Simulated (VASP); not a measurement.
# IrO2 (Pa-3) in VASP: a series of runs, part 2 of 2

VASP 6.6.1. Earlier steps stand in the parts before.

## Step 4: Electric field gradients, PBEsol

File INCAR:

```
ALGO = Normal
EDIFF = 1E-8
ENCUT = 520
GGA = PS
ISIF = 2
ISMEAR = 0
LASPH = True
LCHARG = False
LEFG = True
LREAL = False
LWAVE = False
NELM = 80
PREC = Accurate
SIGMA = 0.02
```

File KPOINTS:

```
k-points
0
Gamma
  5 5 5
```

File POSCAR:

```
IrO2
1.0
    4.9033745779      0.0000000000      0.0000000000
    0.0000000000      4.9033745779      0.0000000000
    0.0000000000      0.0000000000      4.9033745779
Ir O
4 8
Direct
    0.0000000000      0.0000000000      0.0000000000
    0.0000000000      0.5000000000      0.5000000000
    0.5000000000      0.0000000000      0.5000000000
    0.5000000000      0.5000000000      0.0000000000
    0.3498653600      0.3498653600      0.3498653600
    0.6501346400      0.8498653600      0.1501346400
    0.1501346400      0.6501346400      0.8498653600
    0.8498653600      0.1501346400      0.6501346400
    0.6501346400      0.6501346400      0.6501346400
    0.3498653600      0.1501346400      0.8498653600
    0.8498653600      0.3498653600      0.1501346400
    0.1501346400      0.8498653600      0.3498653600
```

Potentials or basis: VASP PAW PBE potentials, release 64 (Ir, O).

Launch:

```bash
$ cat potpaw_PBE.64/Ir/POTCAR potpaw_PBE.64/O/POTCAR > POTCAR
$ mpirun -np 1 vasp_std > vasp.out
```

OUTCAR:

```text
EDIFF = 1E-8
   ENCUT = 520
   GGA = PS
   ISIF = 2
   ISMEAR = 0
   LASPH = True
   LREAL = False
   NELM = 80
   PREC = Accurate

 ion  position               nearest neighbor table
   1  0.000  0.000  0.000-   6 2.01   7 2.01   8 2.01  10 2.01  11 2.01  12 2.01
   2  0.000  0.500  0.500-   5 2.01   7 2.01   8 2.01   9 2.01  11 2.01  12 2.01
   3  0.500  0.000  0.500-   5 2.01   6 2.01   8 2.01   9 2.01  10 2.01  12 2.01
   4  0.500  0.500  0.000-   5 2.01   6 2.01   7 2.01   9 2.01  10 2.01  11 2.01
   5  0.350  0.350  0.350-   2 2.01   3 2.01   4 2.01
   6  0.650  0.850  0.150-   1 2.01   3 2.01   4 2.01
   7  0.150  0.650  0.850-   1 2.01   2 2.01   4 2.01
   8  0.850  0.150  0.650-   1 2.01   2 2.01   3 2.01
   9  0.650  0.650  0.650-   2 2.01   3 2.01   4 2.01
  10  0.350  0.150  0.850-   1 2.01   3 2.01   4 2.01
  11  0.850  0.350  0.150-   1 2.01   2 2.01   4 2.01
  12  0.150  0.850  0.350-   1 2.01   2 2.01   3 2.01

  LATTYP: Found a simple cubic cell.
 ALAT       =     4.9033745779

  Lattice vectors:

[... 842 lines left out ...]
   1     -22.266   -22.266    44.531       0.000
   2     -22.266   -22.266    44.531       0.000
   3     -22.266   -22.266    44.531       0.000
   4     -22.266   -22.266    44.531       0.000
   5      50.358    50.358  -100.717       0.000
   6      50.358    50.358  -100.717       0.000
   7      50.358    50.358  -100.717       0.000
   8      50.358    50.358  -100.717       0.000
   9      50.358    50.358  -100.717       0.000
  10      50.358    50.358  -100.717       0.000
  11      50.358    50.358  -100.717       0.000
  12      50.358    50.358  -100.717       0.000
----------------------------------------------------------------------

           NMR quadrupolar parameters

 Cq : quadrupolar parameter    Cq=e*Q*V_zz/h
 eta: asymmetry parameters     (V_yy - V_xx)/ V_zz
 Q  : nuclear electric quadrupole moment in mb (millibarn)
----------------------------------------------------------------------
 ion       Cq(MHz)       eta       Q (mb)
----------------------------------------------------------------------
   1       0.108       0.000       1.000
   2       0.108       0.000       1.000
   3       0.108       0.000       1.000
   4       0.108       0.000       1.000
   5      -0.244       0.000       1.000
   6      -0.244       0.000       1.000
   7      -0.244       0.000       1.000
   8      -0.244       0.000       1.000
   9      -0.244       0.000       1.000
  10      -0.244       0.000       1.000
  11      -0.244       0.000       1.000
  12      -0.244       0.000       1.000
----------------------------------------------------------------------
```

OSZICAR:

```text
N       E                     dE             d eps       ncg     rms          rms(c)
DAV:   1     0.102904119816E+04    0.10290E+04   -0.41893E+04  1100   0.170E+03
DAV:   2     0.325737153668E+02   -0.99647E+03   -0.96511E+03  1114   0.504E+02
DAV:   3    -0.979179592818E+02   -0.13049E+03   -0.12488E+03  1564   0.181E+02
DAV:   4    -0.105059470721E+03   -0.71415E+01   -0.70459E+01  1402   0.420E+01
DAV:   5    -0.105295068792E+03   -0.23560E+00   -0.23526E+00  1464   0.747E+00    0.631E+01
DAV:   6    -0.923754242970E+02    0.12920E+02   -0.96360E+01  1556   0.627E+01    0.297E+01
DAV:   7    -0.906188394420E+02    0.17566E+01   -0.16525E+01  1584   0.357E+01    0.197E+01
DAV:   8    -0.902578763003E+02    0.36096E+00   -0.20398E+00  1642   0.118E+01    0.139E+00
DAV:   9    -0.902502126486E+02    0.76637E-02   -0.11029E-01  1382   0.209E+00    0.100E+00
DAV:  10    -0.902436219844E+02    0.65907E-02   -0.20989E-02  1364   0.123E+00    0.600E-01
DAV:  11    -0.902428849690E+02    0.73702E-03   -0.41255E-03  1350   0.324E-01    0.824E-02
DAV:  12    -0.902428997405E+02   -0.14772E-04   -0.48640E-04  1624   0.150E-01    0.387E-02
DAV:  13    -0.902428783080E+02    0.21433E-04   -0.61830E-05  1604   0.687E-02    0.155E-02
DAV:  14    -0.902428780013E+02    0.30664E-06   -0.76933E-06  1312   0.149E-02    0.477E-03
DAV:  15    -0.902428776769E+02    0.32445E-06   -0.12412E-06  1584   0.797E-03    0.295E-03
DAV:  16    -0.902428777082E+02   -0.31315E-07   -0.89441E-08  1296   0.181E-03    0.193E-03
DAV:  17    -0.902428776676E+02    0.40600E-07   -0.18659E-08   832   0.983E-04    0.770E-04
DAV:  18    -0.902428776577E+02    0.98780E-08   -0.10724E-08   800   0.704E-04
   1 F= -.90242878E+02 E0= -.90241787E+02  d E =-.218054E-02
```

stdout:

```text
POSCAR found type information on POSCAR IrO
 POSCAR found :  2 types and      12 ions
 scaLAPACK will be used
 -----------------------------------------------------------------------------
|                                                                             |
|                                                                             |
|     You enforced a specific xc type in the INCAR file but a different       |
|     I HOPE YOU KNOW WHAT YOU ARE DOING!                                     |
|                                                                             |
 -----------------------------------------------------------------------------

 LDA part: xc-table for (Slater+PW92), standard interpolation
 POSCAR, INCAR and KPOINTS ok, starting setup
 FFT: planning ... GRIDC
 FFT: planning ... GRID_SOFT
 FFT: planning ... GRID
 WAVECAR not read
 entering main loop
ion   1

ion   2

ion   3

ion   4

ion   5

ion   6

ion   7

ion   8

ion   9

ion  10

ion  11

ion  12
```

Wall time 37 s (1 thread of Intel Xeon 6975P-C (Granite Rapids), shared host); peak memory 0.22 GiB.

What came out:

* Free energy: -90.2429 eV
* Pressure: -5.4 GPa
* Largest force: 0.049 eV/Å
* Band gap on the k mesh: none (metal or under the smearing width)

Forces on the atoms (eV/Å):
```
Ir   0.000  0.000  0.000
Ir   0.000  0.000  0.000
Ir   0.000  0.000  0.000
Ir   0.000  0.000  0.000
O   -0.028 -0.028 -0.028
O    0.028 -0.028  0.028
O    0.028  0.028 -0.028
O   -0.028  0.028  0.028
O    0.028  0.028  0.028
O   -0.028  0.028 -0.028
O   -0.028 -0.028  0.028
O    0.028 -0.028 -0.028
```

Electric field gradients, principal values (V/Å²):
```tsv
atom	Vxx	Vyy	Vzz
1 Ir	-22.266	-22.266	44.531
2 Ir	-22.266	-22.266	44.531
3 Ir	-22.266	-22.266	44.531
4 Ir	-22.266	-22.266	44.531
5 O	50.358	50.358	-100.717
6 O	50.358	50.358	-100.717
7 O	50.358	50.358	-100.717
8 O	50.358	50.358	-100.717
9 O	50.358	50.358	-100.717
10 O	50.358	50.358	-100.717
11 O	50.358	50.358	-100.717
12 O	50.358	50.358	-100.717
```

Caveat: the PAW data sets were made with another functional, which shifts forces and pressure a little.

## Step 5: Core levels, PBEsol

File INCAR:

```
  PREC = Accurate
  ENCUT = 520
  EDIFF = 1E-6
  ISMEAR = 0
  SIGMA = 0.02
  LREAL = False
  LASPH = True
  NELM = 60
  ALGO = Normal
  ISIF = 2
  LWAVE = False
  LCHARG = False
  GGA = PS
  ICORELEVEL = 1
```

File KPOINTS:

```
regular mesh
0
Gamma
  5 5 5
```

POSCAR is that of step 4.

Potentials or basis: VASP PAW PBE potentials, release 64 (Ir, O).

Launch:

```bash
$ cat potpaw_PBE.64/Ir/POTCAR potpaw_PBE.64/O/POTCAR > POTCAR
$ mpirun -np 1 vasp_std > vasp.out
```

OUTCAR:

```text
PREC = Accurate
   ENCUT = 520
   EDIFF = 1E-6
   ISMEAR = 0
   LREAL = False
   LASPH = True
   NELM = 60
   ISIF = 2
   GGA = PS

 ion  position               nearest neighbor table
   1  0.000  0.000  0.000-   6 2.01   7 2.01   8 2.01  10 2.01  11 2.01  12 2.01
   2  0.000  0.500  0.500-   5 2.01   7 2.01   8 2.01   9 2.01  11 2.01  12 2.01
   3  0.500  0.000  0.500-   5 2.01   6 2.01   8 2.01   9 2.01  10 2.01  12 2.01
   4  0.500  0.500  0.000-   5 2.01   6 2.01   7 2.01   9 2.01  10 2.01  11 2.01
   5  0.350  0.350  0.350-   2 2.01   3 2.01   4 2.01
   6  0.650  0.850  0.150-   1 2.01   3 2.01   4 2.01
   7  0.150  0.650  0.850-   1 2.01   2 2.01   4 2.01
   8  0.850  0.150  0.650-   1 2.01   2 2.01   3 2.01
   9  0.650  0.650  0.650-   2 2.01   3 2.01   4 2.01
  10  0.350  0.150  0.850-   1 2.01   3 2.01   4 2.01
  11  0.850  0.350  0.150-   1 2.01   2 2.01   4 2.01
  12  0.150  0.850  0.350-   1 2.01   2 2.01   3 2.01

  LATTYP: Found a simple cubic cell.
 ALAT       =     4.9033745779

  Lattice vectors:
[... 483 lines left out ...]
  band No.  band energies     occupation
      1     -13.6173      2.00000
      2     -13.1091      2.00000
      3     -12.6811      2.00000
      4     -12.5311      2.00000

------------------------ aborting loop because EDIFF is reached ----------------------------------------

  FORCE on cell =-STRESS in cart. coord.  units (eV):
  Direction    XX          YY          ZZ          XY          YZ          ZX
  --------------------------------------------------------------------------------------
  -------------------------------------------------------------------------------------
  Total       -3.9747668     -3.9747668     -3.9747668     -0.0000000     -0.0000000      0.0000000
  in kB      -54.0178163    -54.0178163    -54.0178163     -0.0000000     -0.0000000      0.0000000
  external PRESSURE =     -54.0178163 kB  Pullay stress =       0.0000000 kB

 VOLUME and BASIS-vectors are now :
 -----------------------------------------------------------------------------
  energy-cutoff  :      520.00
  volume of cell :      117.89
      direct lattice vectors                 reciprocal lattice vectors
     4.903374578  0.000000000  0.000000000     0.203941181  0.000000000  0.000000000
     0.000000000  4.903374578  0.000000000     0.000000000  0.203941181  0.000000000
     0.000000000  0.000000000  4.903374578     0.000000000  0.000000000  0.203941181

 POSITION                                       TOTAL-FORCE (eV/Angst)
 -----------------------------------------------------------------------------------
      0.00000      0.00000      0.00000         0.000000     -0.000000      0.000000
      0.00000      2.45169      2.45169         0.000000     -0.000000      0.000000
      2.45169      0.00000      2.45169         0.000000     -0.000000      0.000000
      2.45169      2.45169      0.00000         0.000000     -0.000000      0.000000
      1.71552      1.71552      1.71552        -0.028081     -0.028081     -0.028081
      3.18785      4.16721      0.73617         0.028081     -0.028081      0.028081
      0.73617      3.18785      4.16721         0.028081      0.028081     -0.028081
      4.16721      0.73617      3.18785        -0.028081      0.028081      0.028081
      3.18785      3.18785      3.18785         0.028081      0.028081      0.028081
      1.71552      0.73617      4.16721        -0.028081      0.028081     -0.028081
      4.16721      1.71552      0.73617        -0.028081     -0.028081      0.028081
      0.73617      4.16721      1.71552         0.028081     -0.028081     -0.028081
 -----------------------------------------------------------------------------------
    total drift:                                0.000000      0.000000      0.000000

  FREE ENERGIE OF THE ION-ELECTRON SYSTEM (eV)
  ---------------------------------------------------
  free  energy   TOTEN  =       -90.2428780011 eV

  energy  without entropy=      -90.2406982245  energy(sigma->0) =      -90.24178811
```

It took 31 s on 1 thread of Intel Xeon 6975P-C (Granite Rapids), shared host; peak memory 0.22 GiB.

Results:

- Free energy: -90.2429 eV
- Pressure: -5.4 GPa
- Largest force: 0.049 eV/Å
- Band gap on the k mesh: none (metal or under the smearing width)

Forces in eV/Å, atoms in the order of the input:
```
Ir   0.000  0.000  0.000
Ir   0.000  0.000  0.000
Ir   0.000  0.000  0.000
Ir   0.000  0.000  0.000
O   -0.028 -0.028 -0.028
O    0.028 -0.028  0.028
O    0.028  0.028 -0.028
O   -0.028  0.028  0.028
O    0.028  0.028  0.028
O   -0.028  0.028 -0.028
O   -0.028 -0.028  0.028
O    0.028 -0.028 -0.028
```

Core levels (eV, on the scale of the bands):
| atom | levels |
| --- | --- |
| 1 Ir | 1s -76091.6, 2s -13299.8, 2p -11549.6, 3s -3102.3, 3p -2590.7, 3d -2028.7, 4s -653.0, 4p -485.3, 4d -279.6, 4f -50.9, 5s -86.4, 5p -43.2 |
| 2 Ir | 1s -76091.6, 2s -13299.8, 2p -11549.6, 3s -3102.3, 3p -2590.7, 3d -2028.7, 4s -653.0, 4p -485.3, 4d -279.6, 4f -50.9, 5s -86.4, 5p -43.2 |
| 3 Ir | 1s -76091.6, 2s -13299.8, 2p -11549.6, 3s -3102.3, 3p -2590.7, 3d -2028.7, 4s -653.0, 4p -485.3, 4d -279.6, 4f -50.9, 5s -86.4, 5p -43.2 |
| 4 Ir | 1s -76091.6, 2s -13299.8, 2p -11549.6, 3s -3102.3, 3p -2590.7, 3d -2028.7, 4s -653.0, 4p -485.3, 4d -279.6, 4f -50.9, 5s -86.4, 5p -43.2 |
| 5 O | 1s -500.7 |
| 6 O | 1s -500.7 |

Caveat: the PAW data sets were made with another functional, which shifts forces and pressure a little. The run has no spin-orbit coupling, so splittings on Ir are missing.

## Step 6: For comparison

An earlier run on the cell as given: functional PBE; potentials or basis VASP PAW PBE potentials, release 64 (Ir, O); cutoff 520 eV; k mesh 6 × 6 × 6; occupations fermi-dirac, width 0.05 eV; no spin polarisation.

- Pressure: 5.3 GPa
- Largest force: 0.006 eV/Å
- Band gap on the k mesh: none (metal or under the smearing width)

## Step 7: The runs side by side

```tsv
task	level	k mesh	smearing	k mesh for the DOS	occupations for the DOS	gap on the mesh (eV)	pressure (GPa)	largest force (eV/Å)
optical spectrum	PBEsol	5 × 5 × 5	gaussian 0.02 eV	-	-	none	-5.4	0.05
density of states	PBEsol	5 × 5 × 5	gaussian 0.02 eV	8 × 8 × 8	tetrahedron	-	-	-
electric field gradients	PBEsol	5 × 5 × 5	gaussian 0.02 eV	-	-	none	-5.4	0.05
core levels	PBEsol	5 × 5 × 5	gaussian 0.02 eV	-	-	none	-5.4	0.05
single point	PBE	6 × 6 × 6	fermi-dirac 0.05 eV	-	-	none	5.3	0.01
```

Alike in all rows: potentials or basis VASP PAW PBE potentials, release 64 (Ir, O); no spin polarisation; cell as given; cutoff (eV) 520.

Every run on the cell as given and a fine mesh finds a metal. The pressure there spans -5.4 GPa (PBEsol) to 5.3 GPa (PBE); a positive pressure means that this level wants a larger cell, a negative one a smaller.

Caveats: the PAW data sets were made with another functional, which shifts forces and pressure a little (some runs); spectra need much finer meshes, so this one isn't converged (some runs); independent-particle spectra lack excitons (some runs); the intraband (Drude) part of a metal's response may be missing (some runs); tetrahedron occupations give inexact forces and stress in metals (some runs).

Total energies depend on the potentials used, so only differences within one code and one set of settings carry meaning.
